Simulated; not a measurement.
**Could TaRu exist in this structure?**

Plane-wave DFT with scalar-relativistic PAW potentials. The crystal relaxes under PBE to Pm-3m with a = 3.174 Å, 15.98 Å³/atom. No spin polarisation.

```cif
data_structure
_symmetry_space_group_name_H-M 'P 1'
_symmetry_Int_Tables_number 1
_cell_length_a 3.1737
_cell_length_b 3.1737
_cell_length_c 3.1737
_cell_angle_alpha 90.000
_cell_angle_beta 90.000
_cell_angle_gamma 90.000
_cell_volume 31.97
loop_
_atom_site_label
_atom_site_type_symbol
_atom_site_fract_x
_atom_site_fract_y
_atom_site_fract_z
_atom_site_occupancy
Ta1 Ta 0.50000 0.50000 0.50000 1
Ru1 Ru 0.00000 0.00000 0.00000 1
```

Q: Test it against the elements, against displacements at the zone centre and against strain.

A:
- Energy over the elements: -0.272 eV/atom (PBE, standard states in the same functional, gases uncorrected)
- Optical modes at Γ: all 3 real, at 146 cm⁻¹ (LDA, no gap at this level, so no LO-TO term)
- Least eigenvalue of the elastic tensor: -111 GPa (LDA, smearing 0.15 eV on a cell relaxed with it; where the run has no gap this value hangs on mesh and smearing)

It fails: a homogeneous strain lowers the energy. As a saddle point it would distort to lower symmetry at 0 K, though thermal motion sometimes holds such a structure on average at high temperature. The modes and the tensor belong to cells relaxed at their own level (15.19 Å³/atom for the tensor), not to the cell shown; modes and shear constants soften as a cell grows, so the larger cell shown may fail a test that the smaller one passes.

Spin-orbit coupling is left out, which matters for the bands of heavy elements.

Cost: 7 timed runs behind this took 1.4 s to 1.8 min of wall time each (median 6.2 s), on 1 to 4 threads of Intel Xeon 6975P-C (Granite Rapids) or Intel Xeon Platinum 8259CL (Skylake/Cascade Lake), where recorded. For example: PBE cell relaxation (2 atoms), 11 s on one thread; LDA phonon run, 47 s on one thread; LDA elastic-constant run (2 atoms), 1.8 min on one thread. This isn't a like-for-like benchmark. Some hosts were shared with other jobs. The program was a development build.
